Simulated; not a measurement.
**MoSeS at several levels of theory**

One geometry, relaxed with PBE+D3(BJ), and single points on it; plane waves with PAW potentials, scalar-relativistic unless the row names spin-orbit coupling. Collinear spin, which adds to the cost, in r2SCAN (no moment survived); no spin polarisation in PBE+D3(BJ), PBEsol. Meshes are on the primitive cell of 6 atoms. Gaps are the least over mesh and band path; pressure is positive in compression. Smearing is Gaussian, 0.02 eV. Rows that don't name D3 lack it, which shows in their pressure.

```xyz
6
Lattice="3.2106 0.0000 0.0000 -1.6053 2.7804 0.0000 0.0000 0.0000 12.4143" Properties=species:S:1:pos:R:3 pbc="T T T"
Mo    0.0000    1.8536    0.6327
Mo    1.6053    0.9268    6.8391
Se    0.0000    1.8536    8.5374
Se    0.0000    1.8536    5.1407
S     1.6053    0.9268   -0.9134
S     1.6053    0.9268    2.1788
```

| level | cutoff (eV) | k mesh | gap (eV) | pressure (GPa) | rough cost with bands (core-min) |
| --- | --- | --- | --- | --- | --- |
| PBE+D3(BJ) | 420 | 12×12×4 | 0.66 | 0.0 | 4 |

Question: What do r2SCAN, PBEsol give on the same cell?

Answer:
| level | cutoff (eV) | k mesh | gap (eV) | pressure (GPa) | rough cost with bands (core-min) |
| --- | --- | --- | --- | --- | --- |
| r2SCAN | 500 | 12×12×4 | 0.72 | 2.8 | 14 |
| PBEsol | 420 | 12×12×4 | 0.66 | -1.0 | 4 |

Hardware used for the timed runs behind this: 2 threads of Arm Neoverse V2. The hosts were shared, and the program was a development build.
